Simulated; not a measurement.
**LuPd3 under changes of volume**

One of the cells (16.351 Å³/atom); the others are scaled copies at fixed shape and fractional positions:

```xyz
4
Lattice="4.0290 0.0000 0.0000 0.0000 4.0290 0.0000 0.0000 0.0000 4.0290" Properties=species:S:1:pos:R:3 pbc="T T T"
Lu    0.0000    0.0000    0.0000
Pd    2.0145    2.0145    0.0000
Pd    2.0145    0.0000    2.0145
Pd    0.0000    2.0145    2.0145
```

```yaml
Program: an electronic-structure code
Functional: PBE
Potentials_or_basis: built-in PAW
Cutoff: "420 eV (not typed: the program's choice for these potentials)"
k_mesh: 7 × 7 × 7
Occupations: fermi-dirac, width 0.05 eV
Spin: no spin polarisation
```

| volume (Å³/atom) | energy over the lowest point (meV/atom) | pressure (GPa) |
| --- | --- | --- |
| 15.369 | 89.96 | 18.5 |
| 15.697 | ? | ? |
| 16.024 | 32.02 | 10.2 |
| 16.351 | 14.83 | 6.7 |
| 16.678 | 4.39 | 3.6 |
| 17.005 | 0.00 | 0.8 |
| 17.332 | 1.00 | -1.7 |

Task: What does the run at 15.697 Å³/atom give?

Result: Energy over the lowest point 56.76 meV/atom; pressure 14.1 GPa.

Worked out: A Birch-Murnaghan fit of order 3 (a polynomial in V^(-2/3)) to the other rows has its minimum at 17.10 Å³/atom with B0 = V·E''(V) = 134 GPa and B' = 4.7. It gives 56.72 meV/atom at 15.697 Å³/atom, against the run's 56.76, and -dE/dV = 14.1 GPa, against 14.1.

Energies are extrapolated to zero smearing.

Time and hardware: 7 timed runs behind this (PBE single point; inputs of 4 atoms) took 2.9 to 3.7 s of wall time each (median 3.2 s), on one thread of Intel Xeon at 2.3 GHz. Launch command: `dft run input.yaml --threads 1 --pin off --max-ram 3584MiB --backend cpu --events-out ev --progress --plain --runs-dir out`. The hosts were shared, so the times are rough. The program was a development build.
